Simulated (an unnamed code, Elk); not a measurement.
YSb: computed DOS

```
Y Sb
1.0
     0.00000    3.09500    3.09500
     3.09500    0.00000    3.09500
     3.09500    3.09500    0.00000
Y Sb
1 1
Direct
  0.50000 0.50000 0.50000
  0.00000 0.00000 0.00000
```

The cell is COD entry 1537612, as deposited and not checked against the literature; nothing was relaxed. It differs from other determinations.

No spin–orbit coupling, which matters for the heavy atoms here.

Theory: Elk 11.2.3 with local patches, DFT, PBE, all-electron APW+lo, Dirac cores, scalar-relativistic bands.

Settings: a Γ-centred 8×8×8 k mesh, Fermi–Dirac smearing of 0.0544 eV, R·Kmax = 8 on the mean sphere radius, lmax = 10, no spin polarisation; the unnamed code's LAPW agrees with Elk's plain run of this crystal in finding no gap (where the two part, Elk's levels and gaps are left out).

States per eV and cell, averaged over 0.6 eV, from -10.1 to 6.4 eV, with energies (bin centres) from the Fermi level; empty bins are left out. The partial columns, the largest 3 alone, are parts inside the muffin-tin spheres by angular momentum, or the part between the spheres (interstitial), summed over atoms of an element.

```
E (eV)  total  interstitial   Y d  Sb p
 -10.0   0.04          0.01  0.00  0.00
  -9.4   0.42          0.16  0.00  0.00
  -8.8   1.95          0.61  0.03  0.00
  -8.2   1.05          0.31  0.02  0.00
  -4.2   0.08          0.05  0.00  0.02
  -3.6   0.91          0.54  0.05  0.25
  -3.0   1.78          1.03  0.10  0.52
  -2.4   1.06          0.59  0.08  0.32
  -1.9   2.87          1.43  0.40  0.94
  -1.3   2.68          1.26  0.40  0.93
  -0.7   0.81          0.37  0.12  0.29
  -0.1   0.22          0.10  0.04  0.07
   0.5   0.33          0.18  0.11  0.03
   1.0   0.84          0.42  0.32  0.05
   1.6   1.46          0.68  0.62  0.07
   2.2   2.06          0.84  0.99  0.08
   2.8   3.98          1.39  2.21  0.11
   3.3   3.14          1.04  1.72  0.15
   3.9   2.55          0.89  1.24  0.17
   4.5   1.86          0.74  0.74  0.10
   5.1   1.38          0.61  0.43  0.08
   5.7   1.30          0.66  0.25  0.09
   6.2   1.68          0.87  0.31  0.15
```

Wall-clock with 2 atoms in the input: unnamed code, 24 s on one thread of Arm Neoverse V2. Time covers all that its run computed. The hosts were shared with other jobs. The unnamed code was a development build.
